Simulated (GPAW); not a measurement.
Runs of GPAW 26.7.0 on ZrS. Symmetry: Fm-3m, No. 225, cubic system. Conventional cell: a = 5.250 Å, b = 5.250 Å, c = 5.250 Å, α = 90.00°, β = 90.00°, γ = 90.00°. Zr (site symmetry m-3m) is surrounded by 6 S at 2.62 Å. S (site symmetry m-3m) is surrounded by 6 Zr at 2.62 Å. 

```csv
task,level,potentials or basis,spin,k mesh,cutoff (eV),hybrids on these orbitals,band path,band points,spin axis theta (degrees),spin axis phi (degrees),mesh quality,pressure (GPa),V0 of scaled cells (Å³/atom),B0 (GPa)
equation of state,PBE+D3(BJ),"GPAW PAW data sets (gpaw-data 1.2.1), pw",off,7 × 7 × 7,600,-,-,-,-,-,not flagged,-,17.19,146
one-shot levels on a semilocal density,LDA,"the program's PAW data sets (release 1.2.1) made for this functional, pw",off,5 × 5 × 5,500,"["HSE06", "EXX", "HSE03"]",-,-,-,-,coarse,(c),-,-
equation of state,vdW-DF-cx,"GPAW PAW data sets (gpaw-data 1.2.1), pw",off,7 × 7 × 7,600,-,-,-,-,-,not flagged,-,17.50,(a)
equation of state,PBE+D3,"GPAW PAW data sets (gpaw-data 1.2.1), pw",off,7 × 7 × 7,600,-,-,-,-,-,not flagged,-,17.41,142
equation of state,PBEsol,"PAW data sets generated in the run's folder for this functional, pw",off,7 × 7 × 7,600,-,-,-,-,-,not flagged,-,17.19,149
band structure,M06-L,"GPAW PAW data sets (gpaw-data 1.2.1), pw","SOC, no magnetisation",7 × 7 × 7,600,-,"GXWKGLUWLK,UX",80,90,45,not flagged,(b),-,-
```

Alike in all rows: cell as given; smearing fermi-dirac 0.05 eV.

Question: Fill in the values left out.

Answer: (a) 145; (b) -0.5; (c) -10.6.

Caveats: some runs use coarse meshes; the PAW data sets were made with another functional, which shifts forces and pressure a little (some runs); the cutoff is short for stress and forces, so pressures can be off by a GPa or more (some runs); one-shot exact exchange on a metal's smeared states is rough (some runs); spin-orbit coupling was added after a scalar SCF, so levels and gaps hold it while energy, forces, pressure and moments don't (some runs); this program's spin-orbit splittings come out too wide for heavy elements (some runs).

Run times: 6 timed runs behind this (inputs of 2 atoms) needed 82 s to 6.2 min of wall time each (median 84 s), on one thread of Arm Neoverse V1. For example: PBE+D3(BJ) equation of state, 82 s; PBE+D3 equation of state, 82 s; vdW-DF-cx equation of state, 83 s; PBEsol equation of state, 85 s; M06-L band structure, 2.9 min. Each time covers all that its run computed. The hosts were shared with other jobs.
